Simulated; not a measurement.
**MnIr under changes of volume**

One of the cells (13.535 Å³/atom); the others are scaled copies at fixed shape and fractional positions:

```
CELL_PARAMETERS angstrom
2.72590 0.00000 0.00000
0.00000 2.72590 0.00000
0.00000 0.00000 3.64300
ATOMIC_POSITIONS crystal
Ir 0.00000 0.00000 0.00000
Mn 0.50000 0.50000 0.50000
```

| Quantity | Value |
| --- | --- |
| Program | unnamed code |
| Functional | r2SCAN |
| Potentials or basis | built-in PAW |
| Cutoff | 500 eV (not typed: the program's choice for these potentials) |
| k mesh | 10 × 10 × 7 |
| Occupations | fermi-dirac, width 0.05 eV |
| Spin | collinear spin, ferromagnetic start |
| Starting moments | [0.6, 4.0] μB |

```tsv
volume (Å³/atom)	energy over the lowest point (meV/atom)	pressure (GPa)	moment (μB per cell)
12.723	69.99	22.3	3.08
12.993	?	?	?
13.264	15.94	10.0	3.16
13.535	3.72	4.8	3.19
13.805	0.00	0.3	3.24
14.076	3.28	-3.6	3.29
14.347	12.47	-7.0	3.34
```

Problem. What does the run at 12.993 Å³/atom give?

Solution. Energy over the lowest point 37.73 meV/atom; pressure 15.9 GPa; moment 3.13 μB per cell.

Worked out: A Birch-Murnaghan fit of order 3 (a polynomial in V^(-2/3)) to the other rows has its minimum at 13.81 Å³/atom with B0 = V·E''(V) = 212 GPa and B' = 6.8 at fixed shape and positions, which overstates the stiffness. It gives 37.47 meV/atom at 12.993 Å³/atom, against the run's 37.73, and -dE/dV = 15.9 GPa, against 15.9. A parabola through the other rows of the moment, of slope 0.135 μB per Å³/atom there, gives 3.12 μB, against the run's 3.13.

Energies are extrapolated to zero smearing.

Caveats: the magnetic or orbital state may not be the lowest; the PAW data sets come from PBE, with cores solved anew for the run's functional, which leaves a small shift of forces and pressure; the starting moments weren't kept.

Timing: 7 timed runs behind this (r2SCAN single point; inputs of 2 atoms) took 14 to 18 s of wall time each (median 16 s), on 2 threads of Arm Neoverse V1. Launch command: `dft run input.yaml --threads 2 --pin off --max-ram 5632MiB --backend cpu --events-out ev --progress --plain --runs-dir out`. The hosts were shared, so the times are rough. The program was a development build.
